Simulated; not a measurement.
# LaMgNi4 (F-43m): equation of state

The task here is to estimate one member of a computed series from the others.

Computed with an electronic-structure code (DFT r²SCAN, scalar-relativistic, plane waves, PAW, unless a step's input says otherwise).

## Starting point

The structure is cubic, space group F-43m (No. 216). The conventional cell has a = 7.080 Å, b = 7.080 Å, c = 7.080 Å, α = 90.00°, β = 90.00°, γ = 90.00°. Around La (site symmetry -43m) lie 12 Ni at 2.94 Å and 4 Mg at 3.07 Å. Mg (site symmetry -43m) has 12 Ni at 2.93 Å and 4 La at 3.07 Å as nearest neighbours. Ni (site symmetry 3m) is surrounded by 6 Ni at 2.46 to 2.54 Å.

Structure file:

```cif
data_structure
_symmetry_space_group_name_H-M 'P 1'
_symmetry_Int_Tables_number 1
_cell_length_a 5.0065
_cell_length_b 5.0065
_cell_length_c 5.0065
_cell_angle_alpha 60.000
_cell_angle_beta 60.000
_cell_angle_gamma 60.000
_cell_volume 88.73
loop_
_atom_site_label
_atom_site_type_symbol
_atom_site_fract_x
_atom_site_fract_y
_atom_site_fract_z
_atom_site_occupancy
La1 La 0.00000 0.00000 0.00000 1
Mg1 Mg 0.25000 0.25000 0.25000 1
Ni1 Ni 0.62308 0.62308 0.62308 1
Ni2 Ni 0.62308 0.62308 0.13075 1
Ni3 Ni 0.13075 0.62308 0.62308 1
Ni4 Ni 0.62308 0.13075 0.62308 1
```

This cell comes from an earlier session at r²SCAN: 14.789 Å³/atom at 0.00 GPa, on a 10×10×10 mesh.

Volume factors to run: 0.980, 1.020, 0.960, 1.040.

Set-up of the first run:

Contents of input.yaml:

```yaml
crystal:
  lattice:
    - [0.0, 3.5163856647, 3.5163856647]
    - [3.5163856647, 0.0, 3.5163856647]
    - [3.5163856647, 3.5163856647, 0.0]
  atoms:
    - { symbol: La, position: [0.0, 0.0, 0.0] }
    - { symbol: Mg, position: [0.25, 0.25, 0.25] }
    - { symbol: Ni, position: [0.6230830487, 0.6230830487, 0.6230830487], spin: 0.25 }
    - { symbol: Ni, position: [0.6230830487, 0.6230830487, 0.130750854], spin: 0.25 }
    - { symbol: Ni, position: [0.130750854, 0.6230830487, 0.6230830487], spin: 0.25 }
    - { symbol: Ni, position: [0.6230830487, 0.130750854, 0.6230830487], spin: 0.25 }
basis:
  ecutwfc: 500
  ecutrho_ratio: 4
kpoints:
  mp_grid: { grid: [10, 10, 10] }
hamiltonian:
  xc: r2scan
scf:
  occupations: { method: gaussian, width: 0.05 }
output:
  forces: true
  stress: true
  eigenvalues: true
  populations: true
magnetization:
  spin_polarized: true
relax:
  f_tol: 0.01
  max_steps: 40
```

Launch:

```console
$ dft run input.yaml --threads 4 --pin off --max-ram 10240MiB --backend cpu --events-out ev --progress --plain --runs-dir out
```

Steps of the session up to this table: At 0.980 of the relaxed volume; Volume × 1.020; Volume × 0.960; Volume × 1.040.

One table of the session follows, with a row left open; its other results are not shown here.

It belongs to the step «Energy and pressure against volume». 

| volume (Å³/atom) | energy (meV/atom) | pressure (GPa) | moment of atom 3 (μB) |
| --- | --- | --- | --- |
| 14.198 | 9.36 | 5.23 | 0.22 |
| 14.493 | 2.27 | 2.48 | 0.23 |
| 14.789 | 0.00 | 0.00 | 0.23 |
| 15.085 | ? | ? | ? |
| 15.381 | 8.02 | -4.22 | 0.24 |

**Question.** Estimate the row for volume (Å³/atom) = 15.085.

Worked estimate for «energy (meV/atom)». A straight line through the neighbours (14.789, 0.00) and (15.381, 8.02) gives 0.00 + (8.02 − 0.00) × (15.085 − 14.789) / (15.381 − 14.789) = 4.01; a parabola fitted to 3 rows on both sides gives 1.92.

The run gave: energy (meV/atom): 2.08; pressure (GPa): -2.23; moment of atom 3 (μB): 0.24. In «energy (meV/atom)» the line misses by +1.93 and the parabola by -0.16.

To keep in mind: Warnings in the runs' records: stress scf threshold loose, stability check not made.

Time and hardware: 5 of the runs behind this (inputs of 6 atoms) took 69 s to 1.7 min of wall time each (median 90 s), on 4 threads of Intel Xeon Platinum 8259CL (Skylake/Cascade Lake). The hosts were shared with other jobs. The program was a development build.
